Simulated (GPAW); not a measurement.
## CeGaO3 in GPAW: convergence with convergence criteria

CeGaO3:

```
Ce Ga O
1.0
     3.89438    0.00000    0.00000
     0.00000    3.89438    0.00000
     0.00000    0.00000    3.89438
Ce Ga O
1 1 3
Direct
  0.50000 0.50000 0.50000
  0.00000 0.00000 0.00000
  0.50000 0.00000 0.00000
  0.00000 0.50000 0.00000
  0.00000 0.00000 0.50000
```

The cell comes from a database or a generator and needn't be the stable form of this composition.

```yaml
Program: GPAW 26.7.0
Task: convergence study
Functional: PBE
Potentials_or_basis: GPAW PAW data sets (gpaw-data 1.2.1)
Cutoff: 800 eV
Basis: pw
k_mesh: 5 × 5 × 5
Occupations: fermi-dirac, width 0.05 eV
Spin: collinear spin, ferromagnetic start
Starting_moments: "[1.0, 0.0, 0.0, 0.0, 0.0] μB"
```

These are the settings of the first run; the series varies convergence criteria, with any setting tied to it.

Hardware: 1 thread of Arm Neoverse V1, on a shared host.

| convergence criteria | energy less the tightest run, at zero smearing (meV/atom) | SCF cycles | CPU time (s) | peak memory (GiB) |
| --- | --- | --- | --- | --- |
| density=0.001 energy=0.01 eigenstates=0.0001 | 0.01 | 9 | 46 | 0.24 |
| default | 0.00 | 12 | 61 | 0.24 |
| density=1e-05 energy=1e-05 | 0.00 | 13 | 63 | 0.24 |
| density=1e-05 forces=0.0001 | 0.00 | 14 | 66 | 0.24 |
| density=1e-06 energy=1e-06 eigenstates=1e-10 | 0.00 | 14 | 68 | 0.24 |

Against the tightest run, the energy stays within 1 meV/atom from density=0.001 energy=0.01 eigenstates=0.0001 on. The tightest run that finished is the yardstick and may itself not be fully converged.

Caveat, for the tightest run too: one-centre terms of the f shell are cut off; the magnetic or orbital state may not be the lowest. The state reached can hang on the start; a lower one may exist.
